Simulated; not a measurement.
Runs of the program on Ac2O3. Symmetry: P-3m1, No. 164, trigonal system. The conventional cell has a = 4.080 Å, b = 4.080 Å, c = 6.300 Å, α = 90.00°, β = 90.00°, γ = 120.00°. Ac (site symmetry 3m) has 7 O at 2.49 to 2.78 Å as nearest neighbours. O (site symmetry 3m) is surrounded by 4 Ac at 2.49 to 2.50 Å. Around O (site symmetry -3m) lie 6 Ac at 2.78 Å.

```tsv
task	level	potentials or basis	spin	cell	smearing	gap on the mesh (eV)	pressure (GPa)	largest force (eV/Å)
density of states	LDA	built-in PAW earlier set	SOC, no magnetisation	as given	fermi-dirac 0.05 eV	(b)	-7.2	1.83
single point	PBE	built-in PAW earlier set	off	atoms moved at random, drawn with an rms of 0.05 Å	fermi-dirac 0.05 eV	3.52	0.7	1.36
single point	PBE	built-in PAW earlier set	off	as given	fermi-dirac 0.05 eV	(a)	0.4	1.66
projected density of states	RPBE	built-in PAW earlier set	off	as given	fermi-dirac 0.01 eV	3.52	3.2	1.63
Wannier functions	PBEsol+D4	built-in PAW earlier set	SOC, no magnetisation	as given	methfessel-paxton 0.15 eV	3.27	-	-
```

Alike in all rows: k mesh 8 × 8 × 4; cutoff (eV) 590.

Q: Fill in the values left out.

A: (a) 3.43; (b) 3.25.

Caveats: the PAW data sets come from PBE, with cores solved anew for the run's functional, which leaves a small shift of forces and pressure (some runs); forces of over 1 eV/Å show positions far from the minimum, so gaps and moduli don't describe the material at rest (some runs); spin-orbit coupling is left out, which moves the levels of the heavy elements (some runs); some levels weren't fully converged (some runs).

A k mesh can miss the band edges, and rows without SOC leave out spin-orbit coupling on Ac.

Timing: 5 timed runs behind this (inputs of 5 atoms) took 9.3 s to 3.9 min of wall time each (median 48 s), on 2 threads of Arm Neoverse V2. Launch command: `dft run input.yaml --threads 2 --pin off --max-ram 5120MiB --backend cpu --events-out ev --progress --plain --runs-dir out`. The hosts were shared, so the times are rough. The program was a development build.
